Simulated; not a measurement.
SbICl2F6: gradients before and after relaxing the atoms

Start: a structure deposited in the COD, atoms as given.

```cif
data_SbICl2F6
_symmetry_space_group_name_H-M 'Cmce'
_symmetry_Int_Tables_number 64
_cell_length_a 10.7510
_cell_length_b 12.0870
_cell_length_c 12.9820
_cell_angle_alpha 90.000
_cell_angle_beta 90.000
_cell_angle_gamma 90.000
loop_
_atom_site_label
_atom_site_type_symbol
_atom_site_symmetry_multiplicity
_atom_site_Wyckoff_symbol
_atom_site_fract_x
_atom_site_fract_y
_atom_site_fract_z
Sb Sb 8 f 0.5000 0.7038 0.9432
I I 8 e 0.2500 0.0901 0.2500
Cl Cl 16 g 0.1650 0.9660 0.3606
F17 F 8 f 0.5000 0.8429 0.0051
F21 F 16 g 0.6251 0.6567 0.0308
F29 F 16 g 0.6224 0.7566 0.8506
F37 F 8 f 0.5000 0.5698 0.8719
```

One atom of each set is listed; the run and its k-mesh use a cell of 40 atoms with edges of 8.09, 8.09, 12.98 Å.

The numbers come from a DFT calculation (PBE, plane waves and PAW, scalar-relativistic, 420 eV cutoff, Γ-centred 3×3×2 k-points, Fermi–Dirac smearing 0.02 eV).

The largest force at the start is 1.6 eV/Å. Relaxing the ions at fixed cell moves them by 0.122 Å at most (atom 34, F) and 0.074 Å rms.

```csv
site,moved (Å),first shell before,first shell after,V_zz before (10²¹ V/m²),η before
Sb,0.053,6 F at 1.85–1.89 Å,6 F at 1.90–1.96 Å,-2.79,0.58
I,0.012,"2 Cl at 2.27 Å, angle 97°","2 Cl at 2.30 Å, angle 98°",-182.3,0.21
Cl,0.050,1 I at 2.27 Å,1 I at 2.30 Å,41.4,0.24
F17,0.096,1 Sb at 1.86 Å,1 Sb at 1.91 Å,14.77,0.04
F21,0.038,1 Sb at 1.85 Å,1 Sb at 1.90 Å,15.35,0.02
F29,0.122,1 Sb at 1.89 Å,1 Sb at 1.96 Å,15.44,0.09
F37,0.066,1 Sb at 1.87 Å,1 Sb at 1.90 Å,15.66,0.03
```

(1) What are V_zz and η after the relaxation?

Answers

(1) 

| site | V_zz after | η after | change of V_zz |
| --- | --- | --- | --- |
| Sb | -4.00 | 0.35 | -1.21 |
| I | -184.1 | 0.18 | -1.80 |
| Cl | 41.5 | 0.23 | +0.13 |
| F17 | 16.63 | 0.03 | +1.86 |
| F21 | 17.23 | 0.02 | +1.88 |
| F29 | 16.79 | 0.11 | +1.35 |
| F37 | 17.48 | 0.03 | +1.82 |

The largest change of V_zz is on F21, from 15.35 to 17.23. The whole tensor moves most on I, by 7.75 along its most changed direction. In per cent, |V_zz| changes by +43 on Sb, +1 on I, 0 on Cl, +9 to +13 on F (all sites that start above 0.5). Where |V_zz| stays above 0.1, η moves most on Sb, from 0.58 to 0.35.

Without spin–orbit coupling the gradients at and beside I can be off by some per cent, at some sites by more. With these PAW files V_zz is typically within 2 to 3 % of all-electron values, but misses above 10 % occur on Sb.

Of two timed runs behind this (inputs of 40 atoms), the shorter needed 49 s of wall time and the longer 3.3 min, on 4 threads of Arm Neoverse V2. Launch command: `dft run input.yaml --threads 4 --pin off --max-ram 8192MiB --backend cpu --events-out ev --progress --plain --runs-dir out`. The hosts were shared with other jobs. The program was a development build.
